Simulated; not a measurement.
**A run on Sc₂Al that went wrong**

The input below was meant for crystalline Sc₂Al, with r2SCAN, plane waves and PAW. Its settings were carried over from an input for a code that works in rydberg.

```yaml
crystal:
  lattice:
    - [4.8926114005, 0.0, 0.0]
    - [-2.4463057002, 4.2371257637, 0.0]
    - [0.0, 0.0, 6.16142057]
  atoms:
    - { symbol: Sc, position: [0.0, 0.0, 0.0] }
    - { symbol: Sc, position: [0.0, 0.0, 0.5] }
    - { symbol: Sc, position: [0.3333333333, 0.6666666667, 0.75] }
    - { symbol: Sc, position: [0.6666666667, 0.3333333333, 0.25] }
    - { symbol: Al, position: [0.3333333333, 0.6666666667, 0.25] }
    - { symbol: Al, position: [0.6666666667, 0.3333333333, 0.75] }
basis:
  ecutwfc: 50
kpoints:
  mp_grid: { grid: [12, 12, 6] }
hamiltonian:
  xc: r2scan
scf:
  occupations: { method: gaussian, width: 0.1 }
  max_iter: 96
output:
  forces: true
  stress: true
  eigenvalues: true
```

Command:

```bash
dft run input.yaml --threads 1 --pin off --max-ram 2560MiB --backend cpu --events-out ev --progress --plain --runs-dir out
```

The program printed (HF is the Harris–Foulkes energy, dr2 the density residual in eV):

```text
Warning: basis.ecutwfc = 50 eV is below the records' recommended 500 eV, and the density's cutoff is lower with it unless basis.ecutrho_ratio is high enough to keep the records' density cutoff: compare with a run at a higher cutoff
Pseudopotential: Sc, paw, valence charge 11, recommended cutoff 500 eV (meta_gga)
Pseudopotential: Al, paw, valence charge 3, recommended cutoff 500 eV (meta_gga)
Crystal: 6 atoms, lattice volume = 127.730 Å³
Basis set: ecut = 50 eV, 109 PW (Γ), exchange–correlation on 48×48×60 points (64 copies of the dense FFT grid, shifted against one another)
Bands: 31, of which v1, the nominal top of the filled ones, is band 25 counted from 1 (24 counted from 0)
Symmetry: 24 space group operations
Space group: P63/mmc (ITA 194), of the structure as read, at distance tolerance 5.0e-5 Å
k-points: 76 of 864
PAW frozen core: Sc, regenerated for the run's functional (the file was generated under x = pbe(κ = 0.804, μ = 0.2195), c = pbe(β = 0.0667))
PAW frozen core: Al, regenerated for the run's functional (the file was generated under x = pbe(κ = 0.804, μ = 0.2195), c = pbe(β = 0.0667))
Initial density: superposition of atomic densities, corrected by the library's trained network
SCF iter   1: HF=-9061.888218 eV  Δρ=6.34e-1  dr2=4.85e2  dr2_τ=3.68e1
SCF iter   2: HF=-8851.542167 eV  Δρ=4.09e-1  dr2=2.18e2  dr2_τ=1.86e0
SCF iter   3: HF=-8689.556265 eV  Δρ=6.02e-2  dr2=7.27e0  dr2_τ=4.72e-2
SCF iter   4: HF=-8686.706612 eV  Δρ=1.43e-2  dr2=1.52e-1  dr2_τ=4.95e-3
   ...
SCF iter   7: HF=-8686.654453 eV  Δρ=7.09e-5  dr2=6.06e-6  dr2_τ=1.68e-7
SCF iter   8: HF=-8686.654455 eV  Δρ=1.74e-5  dr2=6.08e-7  dr2_τ=4.33e-9
SCF iter   9: F=-8686.654455 eV  HF=-8686.654455 eV  Δρ=3.47e-6  dr2=2.87e-8  dr2_τ=1.54e-10
SCF 1 converged in 9 iterations: F = -8686.654455 eV  dr2 = 2.87e-8
SCF converged after 9 iterations
Free energy (F): -8686.654455 eV
E sigma→0 (E₀):  -8686.645147 eV
Entropy (-TS):   -0.018617 eV (-3.103 meV/atom)
Fermi energy:    15.134481 eV
--- Forces (eV/Å), atoms counted from 1 ---
  atom   1  Sc     0.00000000    -0.00000000     0.00000000
  atom   2  Sc     0.00000000     0.00000000     0.00000000
  atom   3  Sc    -0.00000000     0.00000000     0.00000000
  atom   4  Sc     0.00000000    -0.00000000    -0.00000000
  atom   5  Al     0.00000000    -0.00000000     0.00000000
  atom   6  Al     0.00000000     0.00000000    -0.00000000
--- Stress (GPa, compression-positive) ---
      -68.119239       0.000000       0.000000
        0.000000     -68.119239       0.000000
        0.000000       0.000000     -51.461668
  P = ⅓ Tr σ = -62.5667 GPa (-625.667 kbar)
```

Question: What is the cause?
A. Fixed occupations on a metal
B. No empty bands beside a smearing
C. Lattice vectors in bohr read as angstrom
D. A cutoff meant in rydberg typed as eV
E. Spin-orbit coupling without non-collinear spin

Answer: D. A bare number is read in eV; 1 Ry is 13.606 eV. The cure is a cutoff in eV, here the recommended one.

Fix (which also takes the iteration limit of the reference run):

```diff
 basis:
-  ecutwfc: 50
+  ecutwfc: 500
 scf:
-  max_iter: 96
```

With the mended input the run converges and gives a pressure of -0.13 GPa, no gap. The faulty run's energy lay 160 eV per atom higher.

The mended run took 100 s on 1 thread of Intel(R) Xeon(R) Processor @ 2.50GHz (Skylake/Cascade Lake), with other jobs on the host, peak memory 0.79 GiB.